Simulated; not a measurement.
## Is this PdPt structure stable?

It was reached by relaxing an invented guess, and it needn't be the stable form of this composition.

Method: DFT PBE, scalar-relativistic, plane waves, PAW. The final run on the 2-atom cell used 420 eV, a Γ-centred 24×24×12 mesh, 0.10 eV smearing and no spin polarisation.

```
CELL_PARAMETERS angstrom
2.76048 0.00000 0.00000
-1.38024 2.39064 0.00000
0.00000 0.00000 4.70347
ATOMIC_POSITIONS crystal
Pd 0.00000 0.00000 0.00000
Pt 0.66667 0.33333 0.50000
```

The zero of energy is the elements' standard structures at the same level; no fitted shifts are applied.

Problem. These tests were run: energy against the elements; random kick, then relaxation without symmetry; phonons at Γ. What do they show?

Solution.

| test | result |
| --- | --- |
| energy against the elements | +0.01 eV/atom |
| random kick, then relaxation without symmetry | returns |
| phonons at Γ | lowest optical mode 62 cm⁻¹ |

It fails none of these tests outright. Whether a mixture of other phases lies lower isn't tested here. Phonons away from Γ weren't computed. Undecided within the accuracy: energy against the elements.

For metals, differences of a few meV/atom aren't resolved. Spin–orbit coupling, which can matter for Pt, is left out. The kick test ran on a coarse mesh. The run for the phonons used a 24×24×12 k mesh and Fermi–Dirac smearing of 0.15 eV. Another cell of PdPt relaxed alike, in R-3m (a Materials Project cell), lies 44 meV/atom lower, so this cell isn't the stable form at this level.

Wall times, where recorded: PBE single point (2 runs, 2 atoms), 0.83 to 2.6 s each; PBE cell relaxation (3 runs, 2 atoms), 20 s to 2.3 min each; PBE phonon run, 4.2 min. They ran on one thread of Intel Xeon 6975P-C (Granite Rapids). Launch command: `dft run input.yaml --threads 1 --pin off --max-ram 2560MiB --backend cpu --events-out ev --progress --plain --runs-dir out`. This isn't a like-for-like benchmark. The hosts were shared, so the times are rough. The program was a development build.
